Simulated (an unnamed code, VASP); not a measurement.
LiF (Griceite) in VASP and in the unnamed code

```
Li F
1.0
     2.84823    0.00000    0.00000
     1.42411    2.46664    0.00000
     0.00000    0.00000   20.13948
Li F
4 4
Direct
  0.00000 0.00000 0.27318
  0.33333 0.33333 0.42408
  0.66667 0.66667 0.57616
  0.00000 0.00000 0.72753
  0.66667 0.66667 0.27214
  0.00000 0.00000 0.42349
  0.33333 0.33333 0.57557
  0.66667 0.66667 0.72785
```

Alike in both runs: functional PBE; k mesh 6 × 6 × 1; occupations fermi-dirac, width 0.1 eV; no spin polarisation.

The unnamed code relaxed the structure, and its values are those at the end. VASP's run is a single point on that final structure, the one shown.

|  | VASP | unnamed code |
| --- | --- | --- |
| version | VASP 6.6.1 | unnamed code |
| potentials or method | VASP PAW PBE potentials, release 64 (Li_sv, F) | plane waves, PAW |
| plane-wave cutoff (eV) | 520 | 420 |
| valence electrons in the cell | 40 | 40 |

```tsv
	VASP	unnamed code	unnamed code less VASP
gap on the k mesh at the Fermi level (eV)	6.82	6.83	+0.010
```

The unnamed code warned: «vacuum_density_over_bound».

Caveats: the k mesh is coarse (spacing up to 0.42 Å⁻¹), so the values aren't converged.
